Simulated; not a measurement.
# H4BrN: what a change does to the field gradients

Base: a structure deposited in the COD, ions relaxed with PBE at fixed cell.

```
CELL_PARAMETERS angstrom
5.82600 0.00000 0.00000
0.00000 5.82600 0.00000
0.00000 0.00000 4.13600
ATOMIC_POSITIONS crystal
H 0.00000 0.14719 0.14395
H 0.35281 0.50000 0.14395
H 0.00000 0.85281 0.14395
H 0.64719 0.50000 0.14395
H 0.50000 0.35281 0.85605
H 0.85281 0.00000 0.85605
H 0.50000 0.64719 0.85605
H 0.14719 0.00000 0.85605
Br 0.00000 0.50000 0.42508
Br 0.50000 0.00000 0.57492
N 0.00000 0.00000 0.00000
N 0.50000 0.50000 0.00000
```

Atoms are numbered from 1 in the order listed; like atoms form one site, named after its first atom.

Computed with an electronic-structure code: DFT, PBE, plane waves and PAW (field gradients read without the response of the frozen cores, which leaves them typically 4 to 6 % off), scalar-relativistic, 420 eV cutoff, Γ-centred 5×5×7 k-points, Fermi–Dirac smearing 0.02 eV.

Gradients in 10²¹ V/m²:

| site | atoms | V_zz base | η base | V_zz variant | η variant |
| --- | --- | --- | --- | --- | --- |
| H1 | 1, 3 | 2.67 | 0.00 | 2.66 | 0.00 |
| H2 | 2, 4 | 2.67 | 0.00 | 2.67 | 0.01 |
| H5 | 5 | 2.67 | 0.00 | 2.68 | 0.01 |
| H6 | 6, 8 | 2.67 | 0.00 | 2.67 | 0.00 |
| H7 | 7 | 2.67 | 0.00 | 1.93 | 0.01 |
| Br9 | 9 | -3.67 | 0.00 | -3.71 | 0.13 |
| Br10 | 10 | -3.67 | 0.00 | -3.61 | 0.26 |
| N11 | 11 | -0.067 | 0.00 | -0.067 | 0.64 |
| N12 | 12 | -0.067 | 0.00 | 0.26 | 0.63 |

(1) Which change was made?
A. x and y stretched by 1 %, ions at fixed fractional positions
B. atom 7 (H) moved by 0.05 Å along (0.000, 0.050, 0.000) Å
C. x compressed by 4 %, ions at fixed fractional positions
D. volume scaled by 0.97, ions at fixed fractional positions

Answers

(1) B. It leaves 10 symmetry-distinct sites where the base has 3, which no other option does. The largest change of V_zz along a kept axis is on H7, from 2.67 to 1.93. In per cent, |V_zz| changes by -27 to 0 on H, -2 to +1 on Br (all sites that start above 0.5). Where |V_zz| stays above 0.1 and the axes keep their order, η moves most on Br10, from 0.00 to 0.26. On N12 the largest principal value lies along another axis in the second run, so the two V_zz can't be compared directly.

The lattice is static: at room temperature ammonium may turn and average the couplings of its hydrogen.
For the variant: The atoms aren't relaxed after the move (largest force 1.2 eV/Å).

Timing: 5 timed runs behind this (inputs of 12 atoms) took 4.4 to 14 s of wall time each (median 5.6 s), on one thread of Intel Xeon Platinum 8488C (Sapphire Rapids). Launch command: `dft run input.yaml --threads 1 --pin off --max-ram 3072MiB --backend cpu --events-out ev --progress --plain --runs-dir out`. The hosts were shared with other jobs. The program was a development build.
